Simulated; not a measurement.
ZrO2:

```
Zr O
1.0
     0.00000    2.54507    2.54507
     2.54507    0.00000    2.54507
     2.54507    2.54507    0.00000
Zr O
1 2
Direct
  0.00000 0.00000 0.00000
  0.75000 0.75000 0.75000
  0.25000 0.25000 0.25000
```

Measurements of this composition are mostly on another form, of space group No. 14.

| Item | Value |
| --- | --- |
| Program | unnamed code |
| Task | single point |
| Functional | PBEsol |
| Potentials or basis | built-in PAW |
| Cutoff | 420 eV (not typed: the program's choice for these potentials) |
| k mesh | 9 × 9 × 9 |
| Occupations | fermi-dirac, width 0.05 eV |
| Spin | no spin polarisation |

On this cell: pressure -3.8 GPa; largest force zero by symmetry; band gap on the k mesh 3.34 eV, indirect (least direct gap 3.83 eV).

The same run follows on a disturbed copy (atoms moved at random, drawn with an rms of 0.05 Å):

```
Zr O
1.0
     0.00000    2.54507    2.54507
     2.54507    0.00000    2.54507
     2.54507    2.54507    0.00000
Zr O
1 2
Direct
  0.98815 0.99609 0.01853
  0.75562 0.75533 0.73416
  0.25432 0.26090 0.23340
```

Task: What changes?

Result: The energy moves by +9.1 meV/atom; pressure -2.6 GPa; largest force 0.525 eV/Å; band gap on the k mesh 3.41 eV, indirect (least direct gap 3.84 eV).

Forces on the atoms (eV/Å):
```
Zr  -0.276 -0.238  0.377
O    0.316  0.156 -0.145
O   -0.039  0.082 -0.233
```

Stress tensor (GPa, compression positive):
```
-2.62  0.07 -0.48
 0.07 -2.62 -0.89
-0.48 -0.89 -2.66
```

Caveats: odd divisions of the mesh miss points on the zone boundary, where band edges often lie, so the gap on the mesh can be too wide; the PAW data sets come from PBE, with cores solved anew for the run's functional, which leaves a small shift of forces and pressure.

A k mesh can miss the band edges.

Timing: of two timed runs behind this (PBEsol single point; inputs of 3 atoms), the shorter took 1.2 s of wall time and the longer 9.8 s, on one thread of Intel Xeon at 2.3 GHz. Launch command: `dft run input.yaml --threads 1 --pin off --max-ram 3584MiB --backend cpu --events-out ev --progress --plain --runs-dir out`. The hosts were shared, and the program was a development build.
